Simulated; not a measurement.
Input and command of a calculation (plane waves; scalar-relativistic PAW potentials unless the input names others):

```yaml
crystal:
  lattice:
    - [0.0, 2.8057540438, 2.8057540438]
    - [2.8057540438, 0.0, 2.8057540438]
    - [2.8057540438, 2.8057540438, 0.0]
  atoms:
    - { symbol: Ag, position: [0.5, 0.5, 0.5] }
    - { symbol: Cl, position: [0.0, 0.0, 0.0] }
basis:
  ecutwfc: 420
kpoints:
  mp_grid: { grid: [8, 8, 8], kspacing: 0.3 }
hamiltonian:
  xc: pbe
scf:
  occupations: { method: fixed }
  max_iter: 100
output:
  forces: true
  eigenvalues: true
  stress: true
```

```bash
dft run input.yaml --threads 1 --pin off --max-ram 1228MiB --backend cpu --events-out ev --progress --plain --runs-dir out
```

Question: What is wrong with this input?

Answer: The program refuses it, because of a mesh typed together with a spacing (kpoints.mp_grid.kspacing: not typed → 0.3). Without that key it is accepted.

Abridged log:
```
Error: invalid value for `kpoints.mp_grid.kspacing`: mutually exclusive with `grid` — set one or the other
```